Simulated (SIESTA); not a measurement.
Set up this calculation in SIESTA 5.4.2, as the native input.

```yaml
Task: band structure
Functional: PBEsol
Potentials_or_basis: PseudoDojo 0.4 standard (PBEsol files)
Basis: DZP (energy shift 0.003 Ry; two zetas on semicore shells)
Grid_cutoff: 800 Ry
Energy_shift: 0.003 Ry
k_mesh: 8 × 8 × 8
Occupations: fermi-dirac, width 0.05 eV
Spin: no spin polarisation
```

Crystal: TiPd.

```
CELL_PARAMETERS angstrom
3.18000 0.00000 0.00000
0.00000 3.18000 0.00000
0.00000 0.00000 3.11640
ATOMIC_POSITIONS crystal
Pd 0.00000 0.00000 0.00000
Ti 0.50000 0.50000 0.50000
```

The cell isn't the ideal one: cell strained along z.

These files were run (other wordings do the same):

TiPd.fdf

```
SystemName                      TiPd
SystemLabel                     TiPd
NumberOfSpecies                 2
NumberOfAtoms                   2
%block ChemicalSpeciesLabel
  1  46 Pd
  2  22 Ti
%endblock ChemicalSpeciesLabel

LatticeConstant                 1.0 Ang
%block LatticeVectors
     3.1800000000     0.0000000000     0.0000000000
     0.0000000000     3.1800000000     0.0000000000
     0.0000000000     0.0000000000     3.1164000000
%endblock LatticeVectors
AtomicCoordinatesFormat         Fractional
%block AtomicCoordinatesAndAtomicSpecies
     0.0000000000     0.0000000000     0.0000000000  1  Pd
     0.5000000000     0.5000000000     0.5000000000  2  Ti
%endblock AtomicCoordinatesAndAtomicSpecies

%block kgrid.MonkhorstPack
    8   0   0  0.0
    0   8   0  0.0
    0   0   8  0.0
%endblock kgrid.MonkhorstPack
XC.Functional                   GGA
XC.Authors                      PBEsol
PAO.BasisSize                   DZP
PAO.EnergyShift                 0.003 Ry
Mesh.Cutoff                     800 Ry
OccupationFunction              FD
ElectronicTemperature           0.05 eV
MaxSCFIterations                120
SCF.MustConverge                false
SCF.Mixer.Method                Pulay
SCF.Mixer.Weight                0.25
SCF.Mixer.History               8
SCF.DM.Tolerance                5.0e-05
SCF.H.Tolerance                 1.0e-03 eV
WriteForces                     true
Charge.Mulliken                 end
BandLinesScale                  ReciprocalLatticeVectors
%block BandLines
    1    0.000000   0.000000   0.000000  \Gamma
    8    0.000000   0.500000   0.000000  X
    8    0.500000   0.500000   0.000000  M
   11    0.000000   0.000000   0.000000  \Gamma
    8    0.000000   0.000000   0.500000  Z
    8    0.000000   0.500000   0.500000  R
    8    0.500000   0.500000   0.500000  A
   11    0.000000   0.000000   0.500000  Z
    1    0.000000   0.500000   0.000000  X
    8    0.000000   0.500000   0.500000  R
    1    0.500000   0.500000   0.000000  M
    8    0.500000   0.500000   0.500000  A
%endblock BandLines
%block PAO.Basis
  Pd 5
  n=4 0 2
    2.827 0.000
  n=5 0 2
    8.651 0.000
  n=4 1 2
    3.241 0.000
  n=5 1 1
    8.651
  n=4 2 2
    5.842 0.000
  Ti 5
  n=3 0 2
    3.151 0.000
  n=4 0 2
    8.703 0.000
  n=3 1 2
    3.568 0.000
  n=4 1 1
    8.703
  n=3 2 2
    6.267 0.000
%endblock PAO.Basis
```

Potentials or basis: PseudoDojo 0.4 standard (PBEsol files), DZP (energy shift 0.003 Ry; two zetas on semicore shells).

Command:

```sh
$ siesta < TiPd.fdf > TiPd.out 2>&1
```

Results of the run:

```
Pressure               : -3.8 GPa
Band gap on the k mesh : none (metal or under the smearing width)
```

Caveat: the basis of atomic orbitals isn't converged, which shifts pressures, moduli and gaps.

Wall time 78 s on 1 thread of Arm Neoverse V2, on a shared host, peak memory 0.36 GiB.
